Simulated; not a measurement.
A run of the program is set up as follows.

Contents of input.yaml:

```yaml
crystal:
  lattice:
    - [0.0, 2.583, 2.583]
    - [2.583, 0.0, 2.583]
    - [2.583, 2.583, 0.0]
  atoms:
    - { symbol: Sc, position: [0.5, 0.5, 0.5] }
    - { symbol: S, position: [0.0, 0.0, 0.0] }
kpoints:
  mp_grid: { grid: [9, 9, 9] }
scf:
  occupations: { method: fermi_dirac, width: 0.05 }
hamiltonian:
  xc: pbesol
  dispersion: d4
  pseudopotentials: { kind: all_electron, lapw: { basis_error: 0.001 } }
output:
  forces: true
  stress: true
relax:
  f_tol: 0.02
  max_steps: 60
  cell: {}
```

Potentials or basis: all-electron LAPW, scalar-relativistic.

Launch:

```sh
$ dft run input.yaml --threads 1 --pin off --max-ram 3072MiB --backend cpu --events-out ev --progress --plain --runs-dir out
```

Q: Predict the relaxed volume.

A: 16.71 Å³/atom.

Q: What does it give for the space group after relaxing (to 0.05 Å)?

A: Fm-3m (No. 225).

Q: What does it give for the relaxed cell?

A: a = 3.616 Å, b = 3.616 Å, c = 3.616 Å, α = 60.00°, β = 60.00°, γ = 60.00°.

Step by step:
```tsv
step	energy change (eV)	largest force (eV/Å)	volume (Å³)
1	0.0000	0.0000	34.47
2	-0.0110	0.0000	33.32
3	-0.0111	0.0000	33.43
4	-0.0111	0.0000	33.43
```

Time and hardware: the PBEsol+D4 cell relaxation behind this (2 atoms in its input) took 11 s of wall time on one thread of Arm Neoverse V2, with a peak memory of 0.29 GiB. The host was shared with other jobs. The program was a development build.
